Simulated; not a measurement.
## CuPt under changes of volume

One of the cells (13.644 Å³/atom); the others are scaled copies at fixed shape and fractional positions:

```
Pt Cu
1.0
     1.36230    0.78652    4.24445
    -1.36230    0.78652    4.24445
     0.00000   -1.57305    4.24445
Pt Cu
1 1
Direct
  0.50000 0.50000 0.50000
  0.00000 0.00000 0.00000
```

The cell comes from a database or a generator and needn't be the stable form of this composition.

* Program: an electronic-structure code
* Functional: PBEsol
* Potentials or basis: all-electron LAPW, scalar-relativistic
* Cutoff: 309 eV (chosen from the basis error)
* Basis error allowed: 0.0005 eV/atom
* k mesh: 11 × 11 × 11
* Occupations: fermi-dirac, width 0.05 eV
* Spin: no spin polarisation

```csv
volume (Å³/atom),energy over the lowest point (meV/atom),pressure (GPa)
12.825,?,?
13.098,5.10,5.6
13.371,0.00,0.5
13.644,2.96,-3.9
13.916,13.00,-7.8
14.189,29.29,-11.3
14.462,51.07,-14.3
```

What does the run at 12.825 Å³/atom give?

Energy over the lowest point 19.36 meV/atom; pressure 11.3 GPa.

Worked out: A Birch-Murnaghan fit of order 3 (a polynomial in V^(-2/3)) to the other rows has its minimum at 13.40 Å³/atom with B0 = V·E''(V) = 229 GPa and B' = 5.3 at fixed shape and positions, which overstates the stiffness. It gives 19.40 meV/atom at 12.825 Å³/atom, against the run's 19.36, and -dE/dV = 11.3 GPa, against 11.3.

Energies are extrapolated to zero smearing.

Cost: 7 timed runs behind this (PBEsol single point; inputs of 2 atoms) took 65 to 73 s of wall time each (median 72 s), on one thread of Arm Neoverse V1. Launch command: `dft run input.yaml --threads 1 --pin off --max-ram 3072MiB --backend cpu --events-out ev --progress --plain --runs-dir out`. The hosts were shared, and the program was a development build.
